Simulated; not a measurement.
NbSiAs under changes of volume

One of the cells (16.043 Å³/atom); the others are scaled copies at fixed shape and fractional positions:

```
CELL_PARAMETERS angstrom
3.49080 0.00000 0.00000
0.00000 3.49080 0.00000
0.00000 0.00000 7.89920
ATOMIC_POSITIONS crystal
Nb 0.00000 0.50000 0.74420
Nb 0.50000 0.00000 0.25580
As 0.00000 0.50000 0.38830
As 0.50000 0.00000 0.61170
Si 0.50000 0.50000 0.00000
Si 0.00000 0.00000 0.00000
```

- Program: an electronic-structure code
- Functional: PBE
- Potentials or basis: built-in PAW
- Cutoff: 420 eV (not typed: the program's choice for these potentials)
- k mesh: 8 × 8 × 4
- Occupations: fermi-dirac, width 0.05 eV
- Spin: no spin polarisation

```csv
volume (Å³/atom),energy over the lowest point (meV/atom),pressure (GPa),largest force (eV/Å)
15.080,53.26,14.7,0.232
15.401,28.31,10.3,0.265
15.722,11.67,6.4,0.295
16.043,2.49,2.9,0.323
16.364,0.00,-0.3,0.348
16.685,?,?,?
17.005,12.44,-5.7,0.392
```

**Question.** What does the run at 16.685 Å³/atom give?

**Answer.** Energy over the lowest point 3.52 meV/atom; pressure -3.1 GPa; largest force 0.371 eV/Å.

Worked out: A Birch-Murnaghan fit of order 3 (a polynomial in V^(-2/3)) to the other rows has its minimum at 16.33 Å³/atom with B0 = V·E''(V) = 154 GPa and B' = 4.4 at fixed shape and positions, which overstates the stiffness. It gives 3.53 meV/atom at 16.685 Å³/atom, against the run's 3.52, and -dE/dV = -3.2 GPa, against -3.1.

Energies are extrapolated to zero smearing.

Cost: 7 timed runs behind this (PBE single point; inputs of 6 atoms) took 5.8 to 9.3 s of wall time each (median 7.1 s), on 2 threads of Intel Xeon at 2.7 GHz. Launch command: `dft run input.yaml --threads 2 --pin off --max-ram 5120MiB --backend cpu --events-out ev --progress --plain --runs-dir out`. The hosts were shared with other jobs. The program was a development build.
